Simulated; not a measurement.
The system is CuO.

```xyz
4
Lattice="0.0000 -2.1166 -2.1166 -2.1166 0.0000 -2.1166 2.1166 2.1166 -4.2331" Properties=species:S:1:pos:R:3 pbc="T T T"
Cu    0.0233   -0.0336   -4.1419
Cu    0.0233    2.0829   -6.2584
O    -0.0233    0.0336   -6.4409
O    -0.0233    0.0336   -2.2078
```

The cell comes from a database or a generator and needn't be the stable form of this composition.

The cell isn't the ideal one: all O atoms moved 0.2 Å in one direction.

Base run:

* Program: an electronic-structure code
* Functional: PBE
* Potentials or basis: built-in PAW
* Cutoff: 420 eV (not typed: the program's choice for these potentials)
* k mesh: 10 × 10 × 6
* Occupations: fermi-dirac, width 0.05 eV
* Spin: no spin polarisation
* Hubbard terms: Cu d U = 4 eV

Its results: band gap on the k mesh none (metal or under the smearing width); pressure 7.5 GPa; largest force 1.318 eV/Å.

Task: The run is repeated on the same cell with these changes: hubbard terms from Cu d U = 4 eV to Cu d U = 1 eV. What comes out?

Result: Band gap on the k mesh none (metal or under the smearing width); pressure 6.0 GPa; largest force 1.233 eV/Å.

Caveats: the run has no spin polarisation; U without spin polarisation on a metal has little footing; forces of over 1 eV/Å show positions far from the minimum, so gaps and moduli don't describe the material at rest.

Of two timed runs behind this (inputs of 4 atoms), the shorter took 79 s of wall time and the longer 80 s, on 2 threads of Arm Neoverse V2. Launch command: `dft run input.yaml --threads 2 --pin off --max-ram 5632MiB --backend cpu --events-out ev --progress --plain --runs-dir out`. The hosts were shared, and the program was a development build.
